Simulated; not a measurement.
**Two inputs for Cs2TiSi6O15**

Cell: a computed structure from the Materials Project (it need not be an observed phase), taken as it stands.

Space group C2/c (No. 15); a = 13.4207, b = 7.4362, c = 15.2316 Å, β = 108.45°.

| site | Wyckoff | site symmetry | x | y | z |
| --- | --- | --- | --- | --- | --- |
| Cs | 8f | 1 | 0.3826 | 0.7594 | 0.5907 |
| Ti | 4d | -1 | 0.2500 | 0.7500 | 0.0000 |
| Si7 | 8f | 1 | 0.3209 | 0.9242 | 0.8308 |
| Si8 | 8f | 1 | 0.1522 | 0.0363 | 0.6402 |
| Si12 | 8f | 1 | 0.4975 | 0.2286 | 0.8546 |
| O19 | 8f | 1 | 0.4120 | 0.0745 | 0.8559 |
| O20 | 8f | 1 | 0.2441 | 0.9505 | 0.7258 |
| O21 | 8f | 1 | 0.4537 | 0.4167 | 0.8830 |
| O22 | 8f | 1 | 0.6085 | 0.8223 | 0.4254 |
| O26 | 4e | 2 | 0.5000 | 0.2496 | 0.7500 |
| O27 | 8f | 1 | 0.7417 | 0.0805 | 0.0964 |
| O30 | 8f | 1 | 0.8076 | 0.0514 | 0.9472 |
| O32 | 8f | 1 | 0.3803 | 0.2678 | 0.3286 |

One atom of each set is listed; the run and its k-mesh use a cell of 48 atoms with edges of 7.67, 7.67, 15.23 Å.

Reference run. Level of theory: DFT, PBE, plane waves and PAW, scalar-relativistic, 420 eV cutoff, Γ-centred 3×3×2 k-points, Fermi–Dirac smearing 0.02 eV.

(1) The input is changed as follows: `basis.ecutwfc`: not typed → 80 eV; `scf.max_iter`: not typed → 75. What happens to V_zz (10²¹ V/m²) and η?

Results:

(1) 

```tsv
site	V_zz reference	η reference	V_zz changed	η changed
Cs	-9.49	0.89	10.26	0.90
Ti	0.80	0.52	-0.62	0.39
Si7	-2.44	0.24	-4.44	0.14
Si8	-2.31	0.31	-4.23	0.51
Si12	-2.87	0.35	-5.47	0.37
O19	9.56	0.06	1.85	0.07
O20	9.21	0.12	1.79	0.21
O21	8.58	0.19	1.55	0.14
O22	6.03	0.14	0.81	0.09
O26	9.72	0.10	1.88	0.11
O27	5.26	0.52	0.82	0.34
O30	5.02	0.61	0.83	0.43
O32	7.18	0.55	1.24	0.45
```

The largest change of V_zz along a kept axis is on O26, from 9.72 to 1.88. In per cent, |V_zz| changes by +82 to +91 on Si, -87 to -81 on O (all sites that start above 0.5, bar those whose gradient vanishes or changes sign or whose main axis turns by over 40°). Where |V_zz| stays above 0.1 and the axes keep their order, η moves most on Si8, from 0.31 to 0.51. On O22, O27, O30, Si7 V_xx and V_yy change places (or their axes turn by over 50°), so the two values of η hide a larger change. On Cs, Ti the largest principal value lies along another axis in the second run, so the two V_zz can't be compared directly. At these positions the changed run has forces up to 17.1 eV/Å, so its atoms aren't at their own equilibrium. Its pressure is 55 GPa, against 5 GPa in the reference run. SCF iterations: 9 and 11. New warnings: cutoff below recommended. The changed input holds a cutoff far too low, so its numbers aren't properties of the crystal.

On the reference run: At this cell the principal stresses reach 5 GPa in size with PBE, which can matter for small gradients. The largest force is 0.5 eV/Å, so the atoms aren't at the calculated equilibrium and relaxing them would move these values. Without spin–orbit coupling (the program notes it for Cs) the gradients can shift by some per cent, and by up to a factor of two, as the program warns.

Timing: of two timed runs behind this (inputs of 48 atoms), the shorter took 20 s of wall time and the longer 2 min, on one thread of Intel Xeon Platinum 8488C (Sapphire Rapids). Launch command: `dft run input.yaml --threads 1 --pin off --max-ram 3072MiB --backend cpu --events-out ev --progress --plain --runs-dir out`. The hosts were shared with other jobs. The program was a development build.
